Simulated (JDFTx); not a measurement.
TiAu under changes of volume

One of the cells (17.228 Å³/atom); the others are scaled copies at fixed shape and fractional positions:

```xyz
2
Lattice="3.2540 0.0000 0.0000 0.0000 3.2540 0.0000 0.0000 0.0000 3.2540" Properties=species:S:1:pos:R:3 pbc="T T T"
Au    0.0000    0.0000    0.0000
Ti    1.6270    1.6270    1.6270
```

Measurements of this composition are mostly on another form, of space group No. 51.

| Property | Result |
| --- | --- |
| Program | JDFTx 1.7.0 (patched build) |
| Functional | PBE |
| Potentials or basis | PseudoDojo-SR-PBE-0.5-standard |
| Cutoff | 1143 eV |
| Density cutoff | 9143 eV |
| k mesh | 8 × 8 × 8 |
| Occupations | fermi-dirac, width 0.05 eV |
| Spin | no spin polarisation |

```csv
volume (Å³/atom),energy over the lowest point (meV/atom),pressure (GPa)
16.194,38.54,11.6
16.538,18.08,7.7
16.883,5.51,4.2
17.228,0.00,1.1
17.572,0.78,-1.6
17.917,7.17,-4.1
18.261,?,?
```

Question: What does the run at 18.261 Å³/atom give?

Answer: Energy over the lowest point 18.56 meV/atom; pressure -6.3 GPa.

Worked out: A Birch-Murnaghan fit of order 3 (a polynomial in V^(-2/3)) to the other rows has its minimum at 17.35 Å³/atom with B0 = V·E''(V) = 141 GPa and B' = 4.8. It gives 18.51 meV/atom at 18.261 Å³/atom, against the run's 18.56, and -dE/dV = -6.4 GPa, against -6.3.

Energies are extrapolated to zero smearing.

Time and hardware: 7 timed runs behind this (PBE equation of state; inputs of 2 atoms) took 86 s to 2.1 min of wall time each (median 95 s), on one thread of Arm Neoverse V1. Launch command: `jdftx -c 1 -i TiAu.in -o TiAu.out`. The hosts were shared with other jobs.
